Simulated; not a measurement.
Crystal: LuBi.

```
Bi Lu
1.0
     0.00000    3.10197    3.10197
     3.10197    0.00000    3.10197
     3.10197    3.10197    0.00000
Bi Lu
1 1
Direct
  0.00000 0.00000 0.00000
  0.50000 0.50000 0.50000
```

The cell comes from a database or a generator and needn't be the stable form of this composition.

```yaml
Program: an electronic-structure code
Task: single point
Functional: PBE
Potentials_or_basis: built-in PAW
Cutoff: "420 eV (not typed: the program's choice for these potentials)"
k_mesh: 8 × 8 × 8
Occupations: fermi-dirac, width 0.05 eV
Spin: no spin polarisation
```

On this cell: pressure 0.9 GPa; largest force zero by symmetry; band gap on the k mesh none (metal or under the smearing width).

The same run follows on a disturbed copy (atoms moved at random, drawn with an rms of 0.05 Å):

```
Bi Lu
1.0
     0.00000    3.10197    3.10197
     3.10197    0.00000    3.10197
     3.10197    3.10197    0.00000
Bi Lu
1 1
Direct
  0.01135 0.99425 0.99704
  0.50990 0.50684 0.49085
```

Q: What does the disturbed cell give?

A: The energy (extrapolated to zero smearing) moves by +2.5 meV/atom; pressure 0.9 GPa; largest force 0.213 eV/Å; band gap on the k mesh none (metal or under the smearing width).

Forces in eV/Å, atoms in the order of the input:
```
Bi   0.091 -0.109  0.159
Lu  -0.091  0.109 -0.159
```

Caveats: spin-orbit coupling is left out, which moves the levels of the heavy elements.

Cost: of two timed runs behind this (PBE single point; inputs of 2 atoms), the shorter needed 1.7 s of wall time and the longer 23 s, on 2 threads of Arm Neoverse V1. Launch command: `dft run input.yaml --threads 2 --pin off --max-ram 5120MiB --backend cpu --events-out ev --progress --plain --runs-dir out`. The hosts were shared with other jobs. The program was a development build.
